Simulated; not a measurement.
The system is NiO2.

```
Ni O
1.0
     2.43770   -1.40705    0.00000
     2.43770    1.40705    0.00000
    -1.60732    0.00000    4.52531
Ni O
1 2
Direct
  0.00000 0.00000 0.00000
  0.26200 0.26200 0.76900
  0.73800 0.73800 0.23100
```

Base run:

| Item | Value |
| --- | --- |
| Program | unnamed code |
| Functional | PBEsol |
| Potentials or basis | built-in PAW |
| Cutoff | 420 eV |
| Density cutoff | 1680 eV |
| k mesh | 11 × 11 × 6 |
| Occupations | fermi-dirac, width 0.05 eV |
| Spin | collinear spin, ferromagnetic start |
| Starting moments | [1.0, 0.0, 0.0] μB |

Its results: band gap on the k mesh 0.67 eV, indirect (least direct gap 0.82 eV); pressure -17.4 GPa; net moment 0.00 μB per cell; largest force 2.117 eV/Å.

Task: After a change of settings the same cell gave: band gap on the k mesh 0.60 eV, indirect (least direct gap 0.76 eV); pressure -23.9 GPa; net moment 0.00 μB per cell; largest force 2.441 eV/Å. Which change was it?
A. hubbard terms from none to Ni d U = 2 eV; hubbard projectors from none to ortho-atomic (the default)
B. functional from PBEsol to r2SCAN; cutoff from 420 eV to 500 eV; density cutoff from 1680 eV to 2000 eV
C. functional from PBEsol to LDA

Result: C.

LDA binds more tightly than PBEsol, so the same cell stands under less pressure.

Caveats: the PAW data sets come from PBE, with cores solved anew for the run's functional, which leaves a small shift of forces and pressure; forces of over 1 eV/Å show positions far from the minimum, so gaps and moduli don't describe the material at rest.

Not every run made on this cell is shown here.

Wall times with 3 atoms in the input: LDA band structure, 22 s on one thread; r2SCAN band structure, 31 s on 2 threads; PBEsol band structure, 41 s on 2 threads; PBEsol+U band structure (7 runs), 53 s to 5.7 min each on 2 threads. They ran on various AMD EPYC and Intel Xeon processors. This isn't a like-for-like benchmark. The hosts were shared with other jobs. The program was a development build.
